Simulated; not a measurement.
What does this script print? It uses an electronic-structure code, Python API.

`k2se.cif`
```cif
data_K2Se
_cell_length_a 5.427752
_cell_length_b 5.427752
_cell_length_c 5.427752
_cell_angle_alpha 60.00000
_cell_angle_beta 60.00000
_cell_angle_gamma 60.00000
_symmetry_space_group_name_H-M 'P 1'
_symmetry_Int_Tables_number 1
loop_
_symmetry_equiv_pos_as_xyz
'x, y, z'
loop_
_atom_site_label
_atom_site_type_symbol
_atom_site_fract_x
_atom_site_fract_y
_atom_site_fract_z
K1 K    0.250000    0.250000    0.250000
K2 K    0.750000    0.750000    0.750000
Se3 Se    0.000000    0.000000    0.000000
```

`gw.py`:
```python
"""One-shot GW for K2Se."""

import dft
from ase.io import read

params = {
    "xc": "lda",
    "k_spacing": 0.81,
    "cutoff": 470,
    "smearing": "fixed",
}

atoms = read("k2se.cif")
xtal = dft.Crystal.from_ase(atoms)

base = (
    xtal.calculation()
    .functional(params["xc"])
    .kpoints(spacing=params["k_spacing"])
    .basis(params["cutoff"], xc_grid=2)
    .occupations(params["smearing"])
    .gw(empty_bands=100, screening_cutoff=150, quasiparticle_bands=("v2", "c2"))
)
events = []
outcome = base.session().plan().execute(on_event=events.append, runs_dir="gw_run")
gw = next(e["data"] for e in events if e["event"] == "gw_qp")
top = gw["frontier_bands"]["highest_filled_band"]
for qp in gw["qp"]:
    if qp["ik"] == 0:
        print("band", qp["band"], "shift", round(qp["e_qp_ev"] - qp["eps_ks_ev"], 3), "eV, Z =", round(qp["z"], 3))
for key, label in (("eps_ks_ev", "Kohn-Sham"), ("e_qp_ev", "G0W0")):
    filled = max(qp[key] for qp in gw["qp"] if qp["band"] <= top)
    empty = min(qp[key] for qp in gw["qp"] if qp["band"] > top)
    print(f"{label} gap on the mesh: {empty - filled:.3f} eV")
print("static dielectric eigenvalues (RPA, this mesh):", [round(e, 3) for e in gw["screening"][0]["eps_tensor_eigenvalues"]])
```

```console
$ python gw.py
band 16 shift -0.733 eV, Z = 0.774
band 17 shift -0.733 eV, Z = 0.774
band 18 shift 0.629 eV, Z = 0.817
band 19 shift 1.4 eV, Z = 0.81
Kohn-Sham gap on the mesh: 1.834 eV
G0W0 gap on the mesh: 3.213 eV
static dielectric eigenvalues (RPA, this mesh): [4.655, 4.655, 4.655]
```

Caveats:
- These settings explore the input space; cutoff and mesh may be short of convergence.
- The k-point mesh is coarse, and energy and stress weren't tested for convergence.
- The structure is a deposited one; some such entries were measured under pressure or heat, so a shift against it needn't be the functional's error alone.
- Mesh, empty bands and screening cutoff are small, so the quasiparticle gap isn't converged, and it is read on the mesh points alone. Spin-orbit coupling is left out, which matters for heavy elements.
- Wall time of the script: 15 s on 1 thread of Arm Neoverse V1 (shared host), peak memory 0.52 GiB.
